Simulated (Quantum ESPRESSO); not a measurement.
# TiSi (P1) in Quantum ESPRESSO: reference runs

Aim: a first look at TiSi with PBE, on the cell as given.

Everything below comes from runs of Quantum ESPRESSO 7.5. Logs are shortened: lines on timing, memory, paths and dates and some standing lists are left out, and cuts for length are marked.

## Step 1: Starting point

The typed cell holds 4 atoms: a = 3.632 Å, b = 3.804 Å, c = 4.235 Å, α = 90.00°, β = 90.00°, γ = 90.00°.

The cell comes from a database or a generator and needn't be the stable form of this composition.

## Step 2: Single point, PBE

Contents of pw.in:

```
&CONTROL
  calculation = 'scf'
  prefix = 'pwscf'
  outdir = './tmp'
  pseudo_dir = './pseudo'
  tprnfor = .true.
  tstress = .true.
  disk_io = 'low'
/
&SYSTEM
  ibrav = 0
  nat = 4
  ntyp = 2
  ecutwfc = 55
  ecutrho = 440
  nbnd = 24
  occupations = 'smearing'
  smearing = 'fd'
  degauss = 0.00367493
/
&ELECTRONS
  conv_thr = 8d-10
  electron_maxstep = 120
  mixing_beta = 0.5
/
ATOMIC_SPECIES
Ti    47.8670 ti_pbe_v1.4.uspp.F.UPF
Si    28.0850 Si.pbe-n-rrkjus_psl.1.0.0.UPF
CELL_PARAMETERS angstrom
  -3.6323560000    0.0000000000    0.0000000000
   0.0000000000    0.0000000000    3.8039340000
   0.0000000000    4.2352480000    0.0000000000
ATOMIC_POSITIONS crystal
Ti     0.0326305300    0.9028211500    0.5227720900
Ti     0.5326305300    0.9028211500    0.0227720900
Si     0.4673694700    0.5971788500    0.4772279100
Si     0.9673694700    0.5971788500    0.9772279100
K_POINTS automatic
7 7 6 0 0 0
```

Contents of pp_density.in:

```
&INPUTPP
  prefix = 'pwscf'
  outdir = './tmp'
  filplot = 'density.dat'
  plot_num = 0
/
&PLOT
  nfile = 1
  filepp(1) = 'density.dat'
  iflag = 3
  output_format = 6
  fileout = 'density.cube'
/
```

Contents of pp_potential.in:

```
&INPUTPP
  prefix = 'pwscf'
  outdir = './tmp'
  filplot = 'potential.dat'
  plot_num = 11
/
&PLOT
  nfile = 1
  filepp(1) = 'potential.dat'
  iflag = 3
  output_format = 6
  fileout = 'potential.cube'
/
```

Potentials or basis: SSSP 1.3 efficiency PBE.

The run is started by

```
$ OMP_NUM_THREADS=1 pw.x -in pw.in > pw.out
$ OMP_NUM_THREADS=1 pp.x -in pp_density.in > pp_density.out
$ OMP_NUM_THREADS=1 pp.x -in pp_potential.in > pp_potential.out
```

pw.out:

```text
This program is part of the open-source Quantum ESPRESSO suite
     for quantum simulation of materials; please cite
         "P. Giannozzi et al., J. Phys.:Condens. Matter 21 395502 (2009);
         "P. Giannozzi et al., J. Phys.:Condens. Matter 29 465901 (2017);
         "P. Giannozzi et al., J. Chem. Phys. 152 154105 (2020);
     in publications or presentations arising from this work. More details at

     Found identity + ( -0.5000  0.0000 -0.5000) symmetry
     This is a supercell, fractional translations are disabled

     G-vector sticks info
     --------------------
     sticks:   dense  smooth     PW     G-vecs:    dense   smooth      PW
     Sum        1719     865    255                61515    21773    3535

     Using Slab Decomposition

     bravais-lattice index     =            0
     lattice parameter (alat)  =       6.8642  a.u.
     unit-cell volume          =     394.9088 (a.u.)^3
     number of atoms/cell      =            4
     number of atomic types    =            2
     number of electrons       =        32.00
     number of Kohn-Sham states=           24
     kinetic-energy cutoff     =      55.0000  Ry
     charge density cutoff     =     440.0000  Ry
     scf convergence threshold =      8.0E-10
     mixing beta               =       0.5000
     number of iterations used =            8  plain     mixing
     Exchange-correlation= PBE
                           (   1   4   3   4   0   0   0)

     celldm(1)=   6.864158  celldm(2)=   0.000000  celldm(3)=   0.000000
     celldm(4)=   0.000000  celldm(5)=   0.000000  celldm(6)=   0.000000

     crystal axes: (cart. coord. in units of alat)
               a(1) = (  -1.000000   0.000000   0.000000 )
               a(2) = (   0.000000   0.000000   1.047236 )
               a(3) = (   0.000000   1.165978   0.000000 )

     reciprocal axes: (cart. coord. in units 2 pi/alat)
               b(1) = ( -1.000000  0.000000  0.000000 )
               b(2) = (  0.000000 -0.000000  0.954895 )
               b(3) = (  0.000000  0.857649 -0.000000 )

     PseudoPot. # 1 for Ti read from file:
     ti_pbe_v1.4.uspp.F.UPF
     Pseudo is Ultrasoft + core correction, Zval = 12.0
     Generated by new atomic code, or converted to UPF format
     Using radial grid of  851 points,  6 beta functions with:
                l(1) =   0
                l(2) =   0
                l(3) =   1
                l(4) =   1
                l(5) =   2
                l(6) =   2
     Q(r) pseudized with  6 coefficients,  rinner =    1.000   1.000   1.000
                                                       1.000   1.000

     PseudoPot. # 2 for Si read from file:
     Si.pbe-n-rrkjus_psl.1.0.0.UPF
     Pseudo is Ultrasoft + core correction, Zval =  4.0
     Generated using "atomic" code by A. Dal Corso  v.5.1
     Using radial grid of 1141 points,  6 beta functions with:
                l(1) =   0
                l(2) =   0
                l(3) =   1
                l(4) =   1
                l(5) =   2
                l(6) =   2
     Q(r) pseudized with 0 coefficients

     atomic species   valence    mass     pseudopotential
     Ti               12.00    47.86700     Ti( 1.00)
     Si                4.00    28.08500     Si( 1.00)

     No symmetry found

   Cartesian axes

     site n.     atom                  positions (alat units)
         1        Ti     tau(   1) = (  -0.0326305   0.6095409   0.9454668  )
         2        Ti     tau(   2) = (  -0.5326305   0.0265518   0.9454668  )
         3        Si     tau(   3) = (  -0.4673695   0.5564374   0.6253872  )
         4        Si     tau(   4) = (  -0.9673695   1.1394265   0.6253872  )

     number of k points=   148  Fermi-Dirac smearing, width (Ry)=  0.0037

     Number of k-points >= 100: set verbosity='high' to print them.

     Dense  grid:    61515 G-vectors     FFT dimensions: (  45,  48,  54)

     Smooth grid:    21773 G-vectors     FFT dimensions: (  36,  36,  40)

     Check: negative core charge=   -0.000002

     Initial potential from superposition of free atoms

     starting charge      29.9988, renormalised to      32.0000

     negative rho (up, down):  2.829E-03 0.000E+00
     Starting wfcs are   28 randomized atomic wfcs

     Self-consistent Calculation

     iteration #  1     ecut=    55.00 Ry     beta= 0.50
     Davidson diagonalization with overlap
     ethr =  1.00E-02,  avg # of iterations =  3.3

     negative rho (up, down):  2.780E-03 0.000E+00

     total energy              =    -260.84329980 Ry
     estimated scf accuracy    <       0.60962655 Ry

     iteration #  2     ecut=    55.00 Ry     beta= 0.50
     Davidson diagonalization with overlap
     ethr =  1.91E-03,  avg # of iterations =  3.1

     negative rho (up, down):  1.941E-03 0.000E+00

     total energy              =    -260.94216746 Ry
     estimated scf accuracy    <       0.28403466 Ry
[... 7 lines left out ...]
     total energy              =    -261.00866837 Ry
     estimated scf accuracy    <       0.02642463 Ry

     iteration #  4     ecut=    55.00 Ry     beta= 0.50
     Davidson diagonalization with overlap
     ethr =  8.26E-05,  avg # of iterations =  2.6

     negative rho (up, down):  1.456E-03 0.000E+00

     total energy              =    -261.01217312 Ry
     estimated scf accuracy    <       0.00142067 Ry

     iteration #  5     ecut=    55.00 Ry     beta= 0.50
     Davidson diagonalization with overlap
     c_bands:  1 eigenvalues not converged
     c_bands:  1 eigenvalues not converged
     c_bands:  1 eigenvalues not converged
     ethr =  4.44E-06,  avg # of iterations =  6.3

     negative rho (up, down):  1.396E-03 0.000E+00

     total energy              =    -261.01239677 Ry
     estimated scf accuracy    <       0.00035749 Ry

     iteration #  6     ecut=    55.00 Ry     beta= 0.50
     Davidson diagonalization with overlap
     ethr =  1.12E-06,  avg # of iterations =  2.6

     negative rho (up, down):  1.345E-03 0.000E+00

     total energy              =    -261.01238543 Ry
     estimated scf accuracy    <       0.00134686 Ry

     iteration #  7     ecut=    55.00 Ry     beta= 0.50
     Davidson diagonalization with overlap
     ethr =  1.12E-06,  avg # of iterations =  2.0
[... 24 lines left out ...]
     iteration # 10     ecut=    55.00 Ry     beta= 0.50
     Davidson diagonalization with overlap
     ethr =  2.76E-10,  avg # of iterations =  4.0

     negative rho (up, down):  1.320E-03 0.000E+00

     total energy              =    -261.01250961 Ry
     estimated scf accuracy    <       0.00000003 Ry

     iteration # 11     ecut=    55.00 Ry     beta= 0.50
     Davidson diagonalization with overlap
     ethr =  1.06E-10,  avg # of iterations =  1.9

     negative rho (up, down):  1.320E-03 0.000E+00

     End of self-consistent calculation

     Number of k-points >= 100: set verbosity='high' to print the bands.

     the Fermi energy is    13.1462 ev

!    total energy              =    -261.01250961 Ry
     estimated scf accuracy    <          2.5E-10 Ry
     smearing contrib. (-TS)   =      -0.00112743 Ry
     internal energy E=F+TS    =    -261.01138218 Ry

     The total energy is F=E-TS. E is the sum of the following terms:
     one-electron contribution =    -106.71832313 Ry
     hartree contribution      =      67.20466461 Ry
     xc contribution           =     -49.30796773 Ry
     ewald contribution        =    -172.18975593 Ry

     convergence has been achieved in  11 iterations

     negative rho (up, down):  1.320E-03 0.000E+00

     Forces acting on atoms (cartesian axes, Ry/au):

     atom    1 type  1   force =     0.20597390   -0.04603760    0.34357764
     atom    2 type  1   force =     0.20597526   -0.04604087    0.34357732
     atom    3 type  2   force =    -0.20597505    0.04603941   -0.34357735
     atom    4 type  2   force =    -0.20597411    0.04603906   -0.34357761

     Total force =     0.806451     Total SCF correction =     0.000018

     Computing stress (Cartesian axis) and pressure

     negative rho (up, down):  1.320E-03 0.000E+00
          total   stress  (Ry/bohr**3)                   (kbar)     P=      449.27
   0.00433077   0.00050496   0.00220943          637.08       74.28      325.02
   0.00050496   0.00239796  -0.00063829           74.28      352.75      -93.90
   0.00220943  -0.00063829   0.00243349          325.02      -93.90      357.98

=------------------------------------------------------------------------------=
   JOB DONE.
=------------------------------------------------------------------------------=
```

pp_potential.out:

```text
This program is part of the open-source Quantum ESPRESSO suite
     for quantum simulation of materials; please cite
         "P. Giannozzi et al., J. Phys.:Condens. Matter 21 395502 (2009);
         "P. Giannozzi et al., J. Phys.:Condens. Matter 29 465901 (2017);
         "P. Giannozzi et al., J. Chem. Phys. 152 154105 (2020);
     in publications or presentations arising from this work. More details at

     IMPORTANT: XC functional enforced from input :
     Exchange-correlation= PBE
                           (   1   4   3   4   0   0   0)
     Any further DFT definition will be discarded
     Please, verify this is what you really want

     G-vector sticks info
     --------------------
     sticks:   dense  smooth     PW     G-vecs:    dense   smooth      PW
     Sum        1719     865    255                61515    21773    3535

     Using Slab Decomposition

     Check: negative core charge=   -0.000002

     negative rho (up, down):  1.320E-03 0.000E+00

     Calling punch_plot, plot_num =  11
     Writing data to file  potential.dat
     Reading data from file  potential.dat

     Writing data to be plotted to file potential.cube
     Plot Type: 3D                     Output format: Gaussian cube

=------------------------------------------------------------------------------=
   JOB DONE.
=------------------------------------------------------------------------------=
```

It took 2.5 min on 1 thread of Intel Xeon Platinum 8488C (Sapphire Rapids), shared host; peak memory 0.39 GiB.

What came out:

- Free energy: -3551.2561 eV
- Pressure: 44.9 GPa
- Largest force: 10.367 eV/Å
- Band gap on the k mesh: none (metal or under the smearing width)

Forces in eV/Å, atoms in the order of the input:
```
Ti   5.296 -1.184  8.834
Ti   5.296 -1.184  8.834
Si  -5.296  1.184 -8.834
Si  -5.296  1.184 -8.834
```

Stress tensor (GPa, compression positive):
```
63.71  7.43 32.50
 7.43 35.28 -9.39
32.50 -9.39 35.80
```

Caveat: the pressure on the cell as given is tens of GPa; forces of over 1 eV/Å show positions far from the minimum, so gaps and moduli don't describe the material at rest.
